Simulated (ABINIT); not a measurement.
The system is HfS.

```
Hf S
1.0
     3.38520    0.00000    0.00000
    -1.69260    2.93167    0.00000
     0.00000    0.00000    3.42924
Hf S
1 1
Direct
  0.00000 0.00000 0.00000
  0.66667 0.33333 0.50000
```

The cell comes from a database or a generator and needn't be the stable form of this composition.

Base run:

| Item | Value |
| --- | --- |
| Program | ABINIT 10.8.3 (patched build) |
| Functional | RPBE |
| Potentials or basis | JTH PAW PBE v2.0 |
| Cutoff | 653 eV |
| k mesh | 9 × 9 × 8 |
| Occupations | fermi-dirac, width 0.05 eV |
| Spin | no spin polarisation |

Its results: band gap on the k mesh none (metal or under the smearing width); pressure 4.6 GPa.

Task: The run is repeated on the same cell with these changes: functional from RPBE to LDA. What comes out?

Result: Band gap on the k mesh none (metal or under the smearing width); pressure -7.2 GPa.

LDA binds more tightly than RPBE, so the same cell stands under less pressure.

Caveats: the PAW data sets were made with another functional, which shifts forces and pressure a little.

Wall-clock times with 2 atoms in the input: RPBE single point, 23 s; LDA single point, 23 s. They ran on one thread of Arm Neoverse V2. Launch command: `abinit run.abi > log 2>&1`. This isn't a like-for-like benchmark. The hosts were shared with other jobs, which can slow a run.
